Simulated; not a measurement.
Runs of the program on SnS2 (Berndtite-2T). Symmetry: P-3m1, No. 164, trigonal system. Conventional cell: a = 3.639 Å, b = 3.639 Å, c = 5.868 Å, α = 90.00°, β = 90.00°, γ = 120.00°. Around Sn (site symmetry -3m) lie 6 S at 2.56 Å. S (site symmetry 3m) has 3 Sn at 2.56 Å as nearest neighbours.

| task | level | potentials or basis | spin | cell | k mesh | cutoff (eV) | smearing | driver | points for each segment of the path | temperature | other keys | mesh quality | gap on the mesh (eV) | pressure (GPa) | largest force (eV/Å) |
| --- | --- | --- | --- | --- | --- | --- | --- | --- | --- | --- | --- | --- | --- | --- | --- |
| single point | PBEsol+D4 | built-in PAW | SOC, no magnetisation | as given | 8 × 8 × 5 | 420 | tetrahedron | calculator | - | - | crystal.symmetry = detect False; scf.occupations.width = left out; … | not flagged | 1.37 | -0.3 | (b) |
| band structure | PBE | PseudoDojo standard (PBE files) | off | atoms moved at random, drawn with an rms of 0.05 Å | 7 × 7 × 4 | 980 | fixed | - | 14 | - | - | not flagged | 1.43 | 4.3 | 0.54 |
| band structure | PBE | PseudoDojo standard | off | atoms moved at random, drawn with an rms of 0.05 Å | 7 × 7 × 4 | 980 | fixed | chain | 14 | - | - | not flagged | 1.43 | 4.3 | 0.54 |
| ladder of functionals | BLYP+D3(BJ) | built-in PAW | non-collinear, random start | atoms moved at random, drawn with an rms of 0.1 Å | 7 × 7 × 4 | 420 | fixed | chain | - | - | - | not flagged | 1.39 | 2.9 | 0.69 |
| relaxation of the atoms | revPBE+D3(BJ) | as the typed override names | off | atoms relaxed from: atoms moved at random, drawn with an rms of 0.1 Å | 7 × 7 × 4 | 640 | gaussian 0.05 eV | chain | - | - | scf.mixing.preconditioner = resta; hamiltonian.xc = revpbe; … | not flagged | 1.49 | -0.4 | - |
| atomic charges | HSE06+D4 | built-in PAW | off | as given | 5 × 5 × 3 | 420 | gaussian 0.05 eV | chain | - | - | - | not flagged | (a) | -1.2 | 0.24 |

Task: Estimate the missing entries.

Result: (a) 2.36; (b) 0.10.

Caveats: spin-orbit coupling is left out, which moves the levels of the heavy elements (some runs); odd divisions of the mesh miss points on the zone boundary, where band edges often lie, so the gap on the mesh can be too wide (some runs); the thresholds are loose for stress (some runs); with tetrahedron occupations forces and stress needn't match the slope of the energy (some runs); the potentials were made for another functional, which shifts forces and pressure (some runs); the starting moments weren't kept (some runs); the PAW data sets were made with another functional, which shifts forces and pressure a little (some runs).

A k mesh can miss the band edges, and rows without SOC leave out spin-orbit coupling on Sn.

The runs don't all hold the same shells in valence.

Cost: 6 timed runs behind this (inputs of 3 atoms) took 16 to 50 s of wall time each (median 18 s), on 2 threads of Intel Xeon 6975P-C (Granite Rapids). For example: PBE band structure (2 runs), 16 to 17 s each; PBE+D3(BJ) relaxation, 29 s; PBEsol+D4 single point with spin-orbit coupling, 50 s. The times give a sense of scale, and aren't a controlled comparison. The hosts were shared with other jobs. The program was a development build.
